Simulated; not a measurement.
# Ti2CS: relaxing the atoms in a fixed cell, part 2 of 2

Wanted: the geometry at rest of Ti2CS (a database structure at a slightly changed volume), relaxing the atoms in a fixed cell, and its electronic structure there.

DFT, PBE, no spin polarisation, plane waves, PAW. Relaxing the atoms in a fixed cell. Earlier steps stand in the parts before.

## 3. The log goes on

The log, continued:

```text
SCF iter   2: F=—  HF=-12314.831269 eV  |F-HF|=—  |Δ(HF+E_count)|=   5.71e-4  Δρ=5.47e-4  dr2=1.12e-3  ethr=5.83e-6  ⟨swp⟩=2.0  Hψ=1586  notcnv=0
SCF iter   3: F=—  HF=-12314.831078 eV  |F-HF|=—  |Δ(HF+E_count)|=   1.91e-4  Δρ=1.99e-4  dr2=2.14e-4  ethr=1.65e-6  ⟨swp⟩=2.0  Hψ=1602  notcnv=0
SCF iter   4: F=—  HF=-12314.831024 eV  |F-HF|=—  |Δ(HF+E_count)|=   5.40e-5  Δρ=7.87e-5  dr2=1.77e-5  ethr=3.14e-7  ⟨swp⟩=2.0  Hψ=1704  notcnv=0
iter 5 did not close the SCF: its close was put off for the readings that it lacked (scf_convergence_deferred on its scf_iter line)
SCF iter   5: F=-12314.831019 eV  HF=-12314.831019 eV  |F-HF|=3.11e-7  |Δ(HF+E_count)|=   4.53e-6  Δρ=2.66e-5  dr2=8.78e-7  ethr=2.60e-8  ⟨swp⟩=2.0  Hψ=1870  notcnv=0
SCF iter   6: F=-12314.831019 eV  HF=-12314.831019 eV  |F-HF|=1.16e-8  |Δ(HF+E_count)|=   5.56e-8  Δρ=6.13e-6  dr2=4.91e-8  ethr=1.29e-9  ⟨swp⟩=6.8  Hψ=8770  notcnv=0
SCF 2 converged in 6 iterations: F = -12314.831019 eV  dr2 = 4.91e-8
relax step   2: F+E_penalty+E_count = -12314.83101903 eV  Δ(F+E_penalty+E_count) = -1.682e-3 eV  max|allowed force component| = 2.449e-2 eV/Å  Δτ_max = 0.0072 Å  (6 SCF iters, dr2 threshold 1.24e-6 eV, accepted)
iter 1 solved again at ethr=7.26e-11 eV; its pass at ethr=3.10e-3 eV (dr2=4.93e-8 eV) is discarded
SCF iter   1: F=—  HF=-12314.830989 eV  |F-HF|=—  |Δ(HF+E_count)|=         —  Δρ=6.12e-6  dr2=4.94e-8  ethr=7.26e-11  ⟨swp⟩=1.0  Hψ=3456  notcnv=0
preconditioner: auto → Kerker (q_TF=auto, 2.544 Å⁻¹)  [metal: Δε(μ)=0.091 eV  Ē_g=6.900 eV  σ=0.100 eV  W_gap=0.22  n_scr=38 (ndim 8)  ℏωp=21.9 eV  f_vac=0.000  D(μ)=2.41/eV (n_scr^D=6)]
iter 2 did not close the SCF: its close was put off for the readings that it lacked (scf_convergence_deferred on its scf_iter line)
SCF iter   2: F=-12314.831019 eV  HF=-12314.831019 eV  |F-HF|=1.01e-9  |Δ(HF+E_count)|=   3.05e-5  Δρ=3.71e-6  dr2=1.79e-8  ethr=7.26e-11  ⟨swp⟩=2.0  Hψ=2200  notcnv=0
iter 3 did not close the SCF: its close was put off for the readings that it lacked (scf_convergence_deferred on its scf_iter line)
SCF iter   3: F=-12314.831019 eV  HF=-12314.831019 eV  |F-HF|=2.38e-10  |Δ(HF+E_count)|=   3.04e-9  Δρ=1.46e-6  dr2=3.22e-9  ethr=2.64e-11  ⟨swp⟩=2.0  Hψ=1478  notcnv=0
iter 4 did not close the SCF: its close was put off for the readings that it lacked (scf_convergence_deferred on its scf_iter line)
SCF iter   4: F=-12314.831019 eV  HF=-12314.831019 eV  |F-HF|=6.73e-11  |Δ(HF+E_count)|=  4.06e-10  Δρ=3.17e-7  dr2=1.36e-10  ethr=4.74e-12  ⟨swp⟩=2.0  Hψ=1918  notcnv=0
iter 5 did not close the SCF: its close was put off for the readings that it lacked (scf_convergence_deferred on its scf_iter line)
SCF iter   5: F=-12314.831019 eV  HF=-12314.831019 eV  |F-HF|=1.82e-11  |Δ(HF+E_count)|=  3.64e-12  Δρ=1.11e-7  dr2=2.35e-11  ethr=1.00e-12  ⟨swp⟩=1.0  Hψ=1344  notcnv=0
SCF iter   6: F=-12314.831019 eV  HF=-12314.831019 eV  |F-HF|=7.28e-12  |Δ(HF+E_count)|=  1.82e-12  Δρ=4.32e-8  dr2=4.26e-12  ethr=1.00e-12  ⟨swp⟩=4.0  Hψ=5462  notcnv=0
SCF 3 converged in 6 iterations: F = -12314.831019 eV  dr2 = 4.26e-12
relax step   3: F+E_penalty+E_count = -12314.83101904 eV  Δ(F+E_penalty+E_count) = -1.508e-8 eV  max|allowed force component| = 2.442e-2 eV/Å  Δτ_max = 0.0000 Å  (6 SCF iters, accepted)
SCF converged after 6 iterations
Free energy (F): -12314.831019 eV
Harris-Foulkes:  -12314.831019 eV  (|F-HF|=7.28e-12)
Internal energy: -12314.748987 eV  (E = F + TS)
E sigma→0 (E₀):  -12314.790003 eV
Entropy (-TS):   -0.082032 eV (-10.254 meV/atom)
Fermi energy:    13.712333 eV
--- Per-component energies (eV) ---
  E_band       = -525.410500
  E_kinetic    = 1484.743593
  E_local      = -3729.739324  (includes V_loc(G=0)·N_el)
  E_nonlocal   = 135.859829
  E_hartree    = 1538.030715
  E_xc         = -686.596741
  E_vxc        = -790.698523  (∫ρ·V_xc dr)
  E_paw        = -5586.078721  (= ΣΔE_a)
  E_vpaw       = -701.637932  (= ΣTr[D̂ρ^β])
  E_aug_tail   = 0.000483  (compensation charges beyond the density's cutoff)
  E_ewald      = -5470.968821
  E_smearing   = -0.082032  (= −TS)
  E_closure    = 0.000000  (closes the sum)
  Σ components = -12314.831019   (vs F -12314.831019, Δ=0.00e0)
--- Forces (eV/Å), atoms counted from 1 ---
  atom   1  Ti     0.00000000    -0.00000000     0.02441579
  atom   2  Ti     0.00000000     0.00000000     0.02441579
  atom   3  Ti    -0.00000000    -0.00000000    -0.02441579
  atom   4  Ti    -0.00000000     0.00000000    -0.02441579
  atom   5  C      0.00000000    -0.00000000     0.00000000
  atom   6  C     -0.00000000    -0.00000000    -0.00000000
  atom   7  S      0.00000000     0.00000000     0.00000000
  atom   8  S      0.00000000     0.00000000     0.00000000
  max |Σ_I F_I| component: 4.63e-17 eV/Å
--- Stress (GPa, compression-positive) ---
       -5.968199      -0.000000       0.000000
       -0.000000      -5.968199       0.000000
        0.000000       0.000000      -4.621031
  P = ⅓ Tr σ = -5.5191 GPa (-55.191 kbar)
--- Band table (eV; the first three rows and the last of 32) ---
  k-point 0: bands = ["-43.5439", "-43.5408", "-43.4813", "-43.4782", "-20.0311", "-19.9808", "-19.7241", "-19.6969", "-19.6969", "-19.6931", "-19.6931", "-19.6710", "-19.6395", "-19.6395", "-19.6356", "-19.6356", "-1.3618", "-1.1861", "2.2806", "2.9206", "6.7919", "8.9880", "9.2290", "10.1471", "10.1471", "10.7215", "10.7215", "11.4726", "11.4726", "11.9412", "13.0586", "13.0586", "13.6009", "13.6009", "13.6038", "13.7868", "13.7868", "14.5716", "14.5716", "14.7246", "15.1805", "15.1805"]
  k-point 1: bands = ["-43.5432", "-43.5416", "-43.4805", "-43.4789", "-20.0200", "-19.9951", "-19.7090", "-19.6960", "-19.6960", "-19.6941", "-19.6941", "-19.6827", "-19.6385", "-19.6385", "-19.6365", "-19.6365", "-1.3207", "-1.2330", "2.4276", "2.7445", "7.1411", "7.9988", "10.2390", "10.2390", "10.2914", "10.4936", "10.4936", "11.3740", "11.8636", "11.8636", "12.5667", "12.5667", "13.6572", "13.6572", "13.7754", "13.7754", "13.9543", "14.4618", "15.0556", "15.0556", "15.3215", "15.3215"]
  k-point 2: bands = ["-43.5409", "-43.5379", "-43.4806", "-43.4775", "-20.0246", "-19.9757", "-19.7506", "-19.7250", "-19.7040", "-19.7001", "-19.6903", "-19.6598", "-19.6537", "-19.6481", "-19.6403", "-19.6364", "-1.2585", "-1.0978", "2.3846", "2.9584", "6.9304", "8.7659", "9.3447", "10.0116", "10.1888", "10.7566", "10.8579", "10.9715", "11.3812", "11.7637", "12.1248", "12.5686", "13.4876", "13.6024", "13.8719", "14.0288", "14.0829", "14.5304", "14.6449", "14.7860", "15.1762", "15.3426"]
  k-point 31: bands = ["-43.4894", "-43.4881", "-43.4825", "-43.4812", "-19.9328", "-19.9318", "-19.9187", "-19.9144", "-19.8774", "-19.8721", "-19.7436", "-19.7393", "-19.7088", "-19.7060", "-19.6914", "-19.6863", "0.4087", "0.4090", "3.7294", "3.7332", "7.5203", "7.5837", "8.2813", "8.3191", "8.7105", "8.7677", "9.7345", "9.8112", "10.1506", "10.1993", "10.9144", "11.0954", "13.3568", "13.7803", "14.2094", "14.3930", "14.9412", "15.1215", "15.5657", "15.6380", "15.7969", "15.9976"]
--- Relaxed structure (3 steps of the walk, 3 accepted, 0 SCFs on fresh bases) ---
  F+E_penalty+E_count = -12314.83101904 eV   max|allowed force component| = 2.442e-2 eV/Å
  atoms:
    - { symbol: Ti, position: [0.3333333333333333, 0.3333333333333333, 0.09836314025683046] }
    - { symbol: Ti, position: [0.6666666666666665, 0.6666666666666667, 0.5983631402568304] }
    - { symbol: Ti, position: [0.3333333333333333, 0.3333333333333333, 0.40163685974316954] }
    - { symbol: Ti, position: [0.6666666666666665, 0.6666666666666667, 0.9016368597431695] }
    - { symbol: C, position: [1.221358981188331e-35, -5.081298203727905e-36, 2.870177976494619e-20] }
    - { symbol: C, position: [2.0772339741669798e-35, 3.477451726058581e-36, 0.49999999999999994] }
    - { symbol: S, position: [0.6666666666666667, 0.6666666666666667, 0.24999999999999997] }
    - { symbol: S, position: [0.33333333333333337, 0.33333333333333337, 0.75] }
--- Löwdin populations: 8 sites ---
  site symbol       q [e]
     0     Ti     11.3004
     1     Ti     11.3004
     2     Ti     11.3004
     3     Ti     11.3004
     4      C      4.8695
     5      C      4.8695
     6      S      6.3471
     7      S      6.3471
  spilling = 0.005370 (of n_electrons = 68.000000)
--- Bader charges: 8 sites ---
  site symbol  charge [e]  shift [e]
     0     Ti      1.5727     0.0004
     1     Ti      1.5727     0.0004
     2     Ti      1.5727     0.0004
     3     Ti      1.5727     0.0004
     4      C     -1.9227     0.0008
     5      C     -1.9227     0.0008
     6      S     -1.2226     0.0000
     7      S     -1.2226     0.0000
  estimated error of the sums over rays = 8.6e-4 e
```

Run time: 76 s. Hardware: 2 threads of Arm Neoverse N1, shared host; peak memory 0.46 GiB.

Step by step:

| step | energy from step 1 (eV/cell) | largest force component (eV/Å) |
| --- | --- | --- |
| 1 | 0.0000 | 0.1407 |
| 2 | -0.0017 | 0.0245 |
| 3 | -0.0017 | 0.0244 |

Step 1 is the start. Step 3 solves the same geometry again.

The largest move, 0.01 Å, is shared by several atoms, Ti2 among them.

## 4. Total and projected density of states

Counts of states in windows (eV from the Fermi level; tetrahedra), total and projected:

| from | to | total | C p | S p | Ti d |
| --- | --- | --- | --- | --- | --- |
| -4.5 | -4.0 | 1.42 | 0.33 | 0.62 | 0.34 |
| -4.0 | -3.5 | 4.34 | 1.38 | 1.28 | 1.40 |
| -3.5 | -3.0 | 3.54 | 1.28 | 0.79 | 1.33 |
| -3.0 | -2.5 | 5.08 | 2.29 | 0.69 | 1.94 |
| -2.5 | -2.0 | 1.33 | 0.38 | 0.48 | 0.44 |
| -2.0 | -1.5 | 0.48 | 0.08 | 0.17 | 0.21 |
| -1.5 | -1.0 | 0.96 | 0.06 | 0.10 | 0.76 |
| -1.0 | -0.5 | 1.83 | 0.07 | 0.08 | 1.62 |
| -0.5 | 0.0 | 1.15 | 0.04 | 0.04 | 1.03 |
| 0.0 | 0.5 | 1.49 | 0.04 | 0.06 | 1.35 |
| 0.5 | 1.0 | 2.18 | 0.07 | 0.11 | 1.92 |

The bands computed are complete only to about 1.5 eV above the Fermi level.

## 5. How the electrons are shared

By element, from the tables in the log (a charge is positive for electrons lost): Löwdin charges also hold the electrons that the projection spills.

| element | atoms | Bader charge (e) | Bader volume (Å³) | Löwdin charge (e) |
| --- | --- | --- | --- | --- |
| Ti | 4 | +1.57 | 9.2 | +0.70 |
| C | 2 | -1.92 | 13.8 | -0.87 |
| S | 2 | -1.22 | 19.6 | -0.35 |

The Löwdin projection spills 0.5 % of the electrons and depends on the orbitals chosen; where it disagrees with Bader's partition, neither is an observable.

## 6. Real-space fields

Maps in the plane spanned by a and b at height 0.598 along c (axes of the input's cell), one cell: a runs left to right (10 points from zero), b bottom to top (10 points), 60° apart. Near the nuclei they are pseudo-fields.

Valence density. Ten steps from '0' (0.13 e/Å³) to '9' (9.74 e/Å³), finer at the low end (step k begins (100^(k/10) - 1)/99 of the way up):
```
1112466421
1112589852
1111489984
2000269996
3000036886
2000002454
1000000122
1100000111
1110000111
2111232111
```

ELF. Values, 10 rows by 10 columns:
```
0.59 0.59 0.33 0.12 0.35 0.60 0.60 0.35 0.12 0.33
0.32 0.49 0.32 0.12 0.46 0.61 0.47 0.61 0.46 0.12
0.11 0.29 0.29 0.11 0.35 0.61 0.07 0.07 0.61 0.35
0.12 0.13 0.23 0.13 0.12 0.60 0.47 0.07 0.47 0.60
0.17 0.07 0.16 0.16 0.07 0.17 0.60 0.61 0.61 0.60
0.12 0.07 0.14 0.19 0.14 0.07 0.12 0.35 0.46 0.35
0.11 0.13 0.16 0.19 0.19 0.16 0.13 0.11 0.12 0.12
0.32 0.29 0.23 0.16 0.14 0.16 0.23 0.29 0.32 0.33
0.59 0.49 0.29 0.13 0.07 0.07 0.13 0.29 0.49 0.59
0.66 0.59 0.32 0.11 0.12 0.17 0.12 0.11 0.32 0.59
```

Atoms within 0.2 Å of the plane, in fractions of a and b: Ti at (0.67, 0.67).

At the density minimum on some short contacts:

| contact | length (Å) | minimum at (fraction) | density (e/Å³) | ELF |
| --- | --- | --- | --- | --- |
| Ti1–C5 | 2.182 | 0.50 | 0.485 | 0.26 |
| Ti1–S7 | 2.543 | 0.45 | 0.318 | 0.17 |

## 7. What came out

The summary covers parts 1 to 2.

| quantity | value |
| --- | --- |
| moves | 1 |
| energy gained | 0.2 meV/atom |
| largest move | 0.01 Å (Ti) |
| space group (0.01 Å), before / after | P6_3/mmc / P6_3/mmc |
| pressure left in the fixed cell | -5.5 GPa |
| character | metal |
| density of states, mean within 0.25 eV of the Fermi level | 1.9 per eV per cell |
| Bader charges | Ti +1.57, C -1.92, S -1.22 e |

**Reading.** In the fixed cell the largest move of an atom is 0.01 Å. The fixed cell still holds a mean pressure of -5.5 GPa, so it would shrink if let free. With 24 symmetry operations imposed, the end may be a saddle point towards distortions that break them. The cell is metallic; within 0.25 eV of the Fermi level the density of states averages 1.9 per eV per cell, mostly Ti d (91 %), but it varies sharply: 0.95 at the Fermi level itself, on this mesh. By Bader's partition Ti gives up most (+1.57 e) and C takes most (-1.92 e).

Limits of this run: the SCF threshold is loose for a stress.
